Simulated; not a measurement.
Crystal: CdI2.

```
I Cd
1.0
     4.24400    0.00000    0.00000
    -2.12200    3.67541    0.00000
     0.00000    0.00000    6.85900
I Cd
2 1
Direct
  0.66667 0.33333 0.75080
  0.33333 0.66667 0.24920
  0.00000 0.00000 0.00000
```

Base run:

- Program: an electronic-structure code
- Functional: LDA
- Potentials or basis: all-electron LAPW, scalar-relativistic
- Cutoff: 196 eV (chosen from the basis error)
- Basis error allowed: 0.002 eV/atom
- k mesh: 7 × 7 × 4
- Occupations: fermi-dirac, width 0.05 eV
- Spin: no spin polarisation

Its results: band gap on the k mesh 2.21 eV, indirect (least direct gap 2.36 eV); pressure -1.8 GPa; largest force 0.224 eV/Å.

Task: The run is repeated on the same cell with these changes: functional from LDA to PBE. What comes out?

Result: Band gap on the k mesh 2.42 eV, indirect (least direct gap 2.63 eV); pressure 1.9 GPa; largest force 0.122 eV/Å.

PBE binds less tightly than LDA, so the same cell stands under more pressure.

Caveats: spin-orbit coupling is left out, which moves the levels of the heavy elements; this functional lacks dispersion, which binds the layers, so the pressure and a relaxed spacing across them are unreliable (some runs).

Wall times with 3 atoms in the input: LDA band structure, 16 s; PBE band structure, 16 s. They ran on 2 threads of Arm Neoverse V1. The times give a sense of scale, and aren't a controlled comparison. The hosts were shared, and the program was a development build.
